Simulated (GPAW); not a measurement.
# Ca3GeN (Pm-3m) in GPAW: convergence with smearing function

Aim: find how far smearing function must go before the results for Ca3GeN settle, at PBE. This setting moves, with any that are tied to it; all else stays.

Everything below comes from runs of GPAW 26.7.0. Logs are shortened: lines on timing, memory, paths and dates and some standing lists are left out, and cuts for length are marked. The log counts tension as positive stress, the text compression.

### 1 The structure

Symmetry: Pm-3m, No. 221, cubic system. Conventional cell: a = 4.757 Å, b = 4.757 Å, c = 4.757 Å, α = 90.00°, β = 90.00°, γ = 90.00°. Around Ge (site symmetry m-3m) lie 12 Ca at 3.36 Å. Ca (site symmetry 4/mmm) has 2 N at 2.38 Å as nearest neighbours. N (site symmetry m-3m) has 6 Ca at 2.38 Å as nearest neighbours.

### 2 With smearing function fermi-dirac

The input, run.py:

```python
from ase import Atoms
from ase.dft.bandgap import bandgap
from ase.io import write
from ase.units import GPa
from gpaw import GPAW, PW

atoms = Atoms(['Ge', 'Ca', 'Ca', 'Ca', 'N'],
              cell=[[4.7573, 0.0, 0.0],
                    [0.0, 4.7573, 0.0],
                    [0.0, 0.0, 4.7573]],
              scaled_positions=[[0.0, 0.0, 0.0],
                                [0.5, 0.5, 0.0],
                                [0.5, 0.0, 0.5],
                                [0.0, 0.5, 0.5],
                                [0.5, 0.5, 0.5]],
              pbc=True)

calc = GPAW(mode=PW(800),
            xc='PBE',
            kpts={'size': (4, 4, 4), 'gamma': True},
            occupations={'name': 'fermi-dirac', 'width': 0.1},
            nbands=34,
            convergence={'density': 1e-05, 'energy': 1e-05},
            maxiter=100,
            txt='gpaw.txt')
atoms.calc = calc
energy = atoms.get_potential_energy()
forces = atoms.get_forces()
stress = atoms.get_stress()
calc.write('gs.gpw')
write('result.traj', atoms)
print(f'Energy: {energy:.6f} eV')
print('Forces (eV/A):')
print(forces.round(4))
print('Stress (GPa):', (stress / GPa).round(3))
print('Fermi level:', round(calc.get_fermi_level(), 4), 'eV')
print(f'Gap: {bandgap(calc)[0]:.4f} eV, direct: {bandgap(calc, direct=True)[0]:.4f} eV')
```

Potentials or basis: GPAW PAW data sets (gpaw-data 1.2.1), pw.

The run is started by

```console
$ OMP_NUM_THREADS=1 python run.py
```

It took 18 s on 1 thread of Intel Xeon 6975P-C (Granite Rapids), shared host; peak memory 0.23 GiB.

Results (log left out):

```yaml
Free_energy: -22.7201 eV
Pressure: 2.5 GPa
Band_gap_on_the_k_mesh: none (metal or under the smearing width)
```

### 3 With smearing function gaussian

Changes to run.py since step 2:

```diff
@@ -20,3 +20,3 @@
             kpts={'size': (4, 4, 4), 'gamma': True},
-            occupations={'name': 'fermi-dirac', 'width': 0.1},
+            occupations={'name': 'methfessel-paxton', 'order': 0, 'width': 0.1},
             nbands=34,
```

Potentials or basis: GPAW PAW data sets (gpaw-data 1.2.1), pw.

The run is started by

```console
$ OMP_NUM_THREADS=1 python run.py
```

It took 17 s on 1 thread of Intel Xeon 6975P-C (Granite Rapids), shared host; peak memory 0.23 GiB.

It converged, with:

| Quantity | Value |
| --- | --- |
| Free energy | -22.6818 eV |
| Pressure | 2.5 GPa |
| Band gap on the k mesh | none (metal or under the smearing width) |

### 4 With smearing function marzari-vanderbilt

Changes to run.py since step 3:

```diff
@@ -20,3 +20,3 @@
             kpts={'size': (4, 4, 4), 'gamma': True},
-            occupations={'name': 'methfessel-paxton', 'order': 0, 'width': 0.1},
+            occupations={'name': 'marzari-vanderbilt', 'width': 0.1},
             nbands=34,
```

The run is started by

```console
$ OMP_NUM_THREADS=1 python run.py
```

Wall time 17 s (1 thread of Intel Xeon 6975P-C (Granite Rapids), shared host); peak memory 0.23 GiB.

It converged, with:

| Item | Value |
| --- | --- |
| Free energy | -22.6733 eV |
| Pressure | 2.5 GPa |
| Band gap on the k mesh | none (metal or under the smearing width) |

### 5 With smearing function methfessel-paxton

Changes to run.py since step 4:

```diff
@@ -20,3 +20,3 @@
             kpts={'size': (4, 4, 4), 'gamma': True},
-            occupations={'name': 'marzari-vanderbilt', 'width': 0.1},
+            occupations={'name': 'methfessel-paxton', 'width': 0.1, 'order': 1},
             nbands=34,
```

The run is started by

```console
$ OMP_NUM_THREADS=1 python run.py
```

Run time: 16 s. Hardware: 1 thread of Intel Xeon 6975P-C (Granite Rapids), shared host; peak memory 0.23 GiB.

The run converged. Its results:

| Item | Value |
| --- | --- |
| Free energy | -22.6746 eV |
| Pressure | 2.5 GPa |
| Band gap on the k mesh | none (metal or under the smearing width) |

### 6 With smearing function tetrahedron-method

Changes to run.py since step 5:

```diff
@@ -20,3 +20,3 @@
             kpts={'size': (4, 4, 4), 'gamma': True},
-            occupations={'name': 'methfessel-paxton', 'width': 0.1, 'order': 1},
+            occupations={'name': 'tetrahedron-method'},
             nbands=34,
```

Potentials or basis: GPAW PAW data sets (gpaw-data 1.2.1), pw.

The run is started by

```console
$ OMP_NUM_THREADS=1 python run.py
```

It took 16 s on 1 thread of Intel Xeon 6975P-C (Granite Rapids), shared host; peak memory 0.23 GiB.

Results (log left out):

| Item | Value |
| --- | --- |
| Free energy | -22.5435 eV |
| Pressure | 2.6 GPa |
| Band gap on the k mesh | none (metal or under the smearing width) |

### 7 With smearing function improved-tetrahedron-method

Changes to run.py since step 6:

```diff
@@ -20,3 +20,3 @@
             kpts={'size': (4, 4, 4), 'gamma': True},
-            occupations={'name': 'tetrahedron-method'},
+            occupations={'name': 'improved-tetrahedron-method'},
             nbands=34,
```

The run is started by

```console
$ OMP_NUM_THREADS=1 python run.py
```

Wall time 16 s (1 thread of Intel Xeon 6975P-C (Granite Rapids), shared host); peak memory 0.23 GiB.

It converged, with:

```
Free energy            : -22.6772 eV
Pressure               : 2.5 GPa
Band gap on the k mesh : none (metal or under the smearing width)
```

### 8 With smearing function fixed

Changes to run.py since step 7:

```diff
@@ -20,3 +20,3 @@
             kpts={'size': (4, 4, 4), 'gamma': True},
-            occupations={'name': 'improved-tetrahedron-method'},
+            occupations={'width': 0.0},
             nbands=34,
```

Potentials or basis: GPAW PAW data sets (gpaw-data 1.2.1), pw.

The run is started by

```console
$ OMP_NUM_THREADS=1 python run.py
```

gpaw.txt:

```text
__  _  _
 | _ |_)|_||  |
 |__||  | ||/\| - 26.7.0

Input parameters:
  mode=PW(ecut=800.0),
  convergence={'density': 1e-05, 'energy': 1e-05},
  kpts=MonkhorstPack(size=(4, 4, 4), gamma=True),
  maxiter=100,
  nbands=34,
  occupations=Occupations(width=0.0),
  xc=XC(name='PBE')

Diagonalizing LCAO Hamiltonian
Converting LCAO to pw mode
    .-----------.
   /|           |
  / |           |
 *  |           |
 |  |           |
 | Ca    N      |
 |  .--Ca-------.
 | /     Ca    /
 |/           /
 Ge----------*

Atoms  # Å, Bohr magnetons
|   | symbol |        x |        y |        z |    initial magnetic moments |
|---|--------|----------|----------|----------|-----------------------------|
| 0 |     Ge | 0.000000 | 0.000000 | 0.000000 | ( 0.0000,  0.0000,  0.0000) |
| 1 |     Ca | 2.378650 | 2.378650 | 0.000000 | ( 0.0000,  0.0000,  0.0000) |
| 2 |     Ca | 2.378650 | 0.000000 | 2.378650 | ( 0.0000,  0.0000,  0.0000) |
| 3 |     Ca | 0.000000 | 2.378650 | 2.378650 | ( 0.0000,  0.0000,  0.0000) |
| 4 |      N | 2.378650 | 2.378650 | 2.378650 | ( 0.0000,  0.0000,  0.0000) |

Unit cell  # Å
| periodic |        x |        y |        z |  lengths |    angles |
|----------|----------|----------|----------|----------|-----------|
|      yes | 4.757300 | 0.000000 | 0.000000 | 4.757300 | 90.000000 |
|      yes | 0.000000 | 4.757300 | 0.000000 | 4.757300 | 90.000000 |
|      yes | 0.000000 | 0.000000 | 4.757300 | 4.757300 | 90.000000 |

Number of symmetries: 48
Symmetry operations  # r_c * U_cc + t_c -> r_c
|    | kind |            matrix            |
|----|------|------------------------------|
|  0 |  E   |  1, 0, 0,  0, 1, 0,  0, 0, 1 |
|  1 |  σ   |  1, 0, 0,  0, 1, 0,  0, 0,-1 |
|  2 |  σ   |  1, 0, 0,  0, 0, 1,  0, 1, 0 |
|  3 |  C4  |  1, 0, 0,  0, 0, 1,  0,-1, 0 |
|  4 |  C4  |  1, 0, 0,  0, 0,-1,  0, 1, 0 |
|  5 |  σ   |  1, 0, 0,  0, 0,-1,  0,-1, 0 |
|  6 |  σ   |  1, 0, 0,  0,-1, 0,  0, 0, 1 |
|  7 |  C2  |  1, 0, 0,  0,-1, 0,  0, 0,-1 |
[... 169 lines left out ...]
  Old densities: 10
  SVD Regularization: 0.005
  Good broyden scale: 1.0
  Trust region scale: 1.0
  Backstep threshold: 4.0
  History deletion threshold: 6.0
  Fourier metric: weight=20.0, sigma=0.015

occupation numbers:
  # Zero width

poisson solver:
  ecut: 6400.0  # eV

xc functional:
  name: PBE with 2 nearest neighbor stencil

convergence criteria:
- Maximum integral of absolute [dens]ity change: 1e-05 electrons / valence electron
- Maximum [total energy] change in last 3 cyles: 1e-05 eV / valence electron
- Maximum integral of absolute [eigenst]ate change: 4e-08 eV^2 / valence electron
maximum number of iterations: 100

SCF iterations
|iter     | |      energy | eigst |  dens |
|---------|-|-------------|-------|-------|
|iter:   1| |  -25.910062 | +0.53 |       |
|iter:   2| |  -25.026157 | -1.16 | -1.05 |
|iter:   3| |  -22.757174 | -0.93 | -1.11 |
|iter:   4| |  -22.690248 | -2.05 | -1.43 |
|iter:   5| |  -22.693566 | -2.44 | -1.64 |
|iter:   6| |  -22.673967 | -2.87 | -2.06 |
|iter:   7| |  -22.674313 | -4.51 | -2.69 |
|iter:   8| |  -22.674253c| -5.87 | -3.24 |
|iter:   9| |  -22.674250c| -6.35 | -3.96 |
|iter:  10| |  -22.674250c| -7.57c| -4.51 |
|iter:  11| |  -22.674250c| -8.31c| -5.21c|

Converged in 11 steps
Energy contributions relative to reference atoms: (reference = -114111.967053)

Energy contributions:
  Kinetic:          25.861390
  Coulomb:         -14.497324
  Zero:             -1.712170
  External:          0.000000
  Xc:              -32.326147
  Entropy:           0.000000
  Spinorbit:         0.000000
  ----------------------------
  Free energy:     -22.674250
  Extrapolated:    -22.674250

dipole moment: (-31.219358, -31.219358, -31.219358)  # |e|*Ang

Fermi level: 5.179
Eigenvalues  # (at kpt = [0.000, 0.000, 0.000])
| band index |      eig [eV] | occ [0-2] |
|------------|---------------|-----------|
|          0 |       -34.532 |     2.000 |
|        ... |               |           |
|          9 |       -15.314 |     2.000 |
|         10 |       -15.314 |     2.000 |
|         11 |       -15.314 |     2.000 |
|         12 |        -6.802 |     2.000 |
|         13 |        -2.250 |     2.000 |
|         14 |         4.546 |     2.000 |
[... 8 lines left out ...]
|         23 |         7.407 |     0.000 |
|         24 |         7.407 |     0.000 |
|        ... |               |           |
|         33 |        14.372 |     0.000 |

No gap
No difference between direct/indirect transitions

Forces  # eV/Ang
|        x |        y |        z |
|----------|----------|----------|
|  0.00000 |  0.00000 |  0.00000 |  # Ge   0
|  0.00000 |  0.00000 |  0.00000 |  # Ca   1
| -0.00000 |  0.00000 |  0.00000 |  # Ca   2
|  0.00000 | -0.00000 | -0.00000 |  # Ca   3
| -0.00000 | -0.00000 | -0.00000 |  # N    4

Stress tensor  # eV/Ang^3
|         x |         y |         z |
|-----------|-----------|-----------|
| -0.015366 |  0.000000 |  0.000000 |
|  0.000000 | -0.015366 |  0.000000 |
|  0.000000 |  0.000000 | -0.015366 |

# Writing to gs.gpw (mode='')
```

stdout:

```text
Energy: -22.674250 eV
Forces (eV/A):
[[ 0.  0.  0.]
 [ 0.  0.  0.]
 [-0.  0.  0.]
 [ 0. -0. -0.]
 [-0. -0. -0.]]
Stress (GPa): [-2.462 -2.462 -2.462  0.     0.     0.   ]
Fermi level: 5.1785 eV
Gap: 0.0000 eV, direct: 0.0000 eV
```

Run time: 17 s. Hardware: 1 thread of Intel Xeon 6975P-C (Granite Rapids), shared host; peak memory 0.23 GiB.

What came out:

| Property | Result |
| --- | --- |
| Free energy | -22.6743 eV |
| Pressure | 2.5 GPa |
| Band gap on the k mesh | none (metal or under the smearing width) |

### 9 Result

| smearing function | energy less the tightest run, at zero smearing (meV/atom) | pressure (GPa) | SCF cycles | CPU time (s) | peak memory (GiB) |
| --- | --- | --- | --- | --- | --- |
| fermi-dirac | -0.35 | 2.54 | 11 | 18 | 0.23 |
| gaussian | -0.11 | 2.49 | 11 | 17 | 0.23 |
| marzari-vanderbilt | 0.18 | 2.47 | 11 | 17 | 0.23 |
| methfessel-paxton | -0.08 | 2.47 | 11 | 16 | 0.23 |
| tetrahedron-method | 26.15 | 2.59 | 11 | 16 | 0.23 |
| improved-tetrahedron-method | -0.58 | 2.50 | 11 | 16 | 0.23 |
| fixed | 0.00 | 2.46 | 11 | 17 | 0.23 |

Against the tightest run, the energy stays within 1 meV/atom from improved-tetrahedron-method on; the pressure stays within 0.1 GPa from improved-tetrahedron-method on. Narrower smearing needs a denser k mesh, so at a fixed mesh the narrowest width isn't the most accurate. The tightest run that finished is the yardstick and may itself not be fully converged.
